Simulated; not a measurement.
NbP: the effect of functional

NbP:

```
CELL_PARAMETERS angstrom
-1.68602 1.68602 5.77812
1.68602 -1.68602 5.77812
1.68602 1.68602 -5.77812
ATOMIC_POSITIONS crystal
Nb 0.24988 0.74988 0.50000
Nb 0.49988 0.49988 0.00000
P 0.83275 0.33275 0.50000
P 0.08275 0.08275 0.00000
```

The cell is a database's computed one.

The cell isn't the ideal one: volume scaled by 1.02.

Alike in all runs:

* Program: an electronic-structure code
* Task: single point
* Potentials or basis: all-electron LAPW, scalar-relativistic
* Cutoff: 204 eV (chosen from the basis error)
* Basis error allowed: 0.002 eV/atom
* k mesh: 11 × 11 × 11
* Occupations: fermi-dirac, width 0.05 eV
* Spin: no spin polarisation

```tsv
functional	pressure (GPa)
LDA	-12.6
PBEsol	-9.7
r2SCAN	?
```

Q: What does the run with functional r2SCAN give?

A: Pressure -5.3 GPa.

Run times: 3 timed runs behind this (inputs of 4 atoms) took 72 to 97 s of wall time each, on 2 threads of Arm Neoverse V1 or Arm Neoverse V2. The hosts were shared, and the program was a development build.
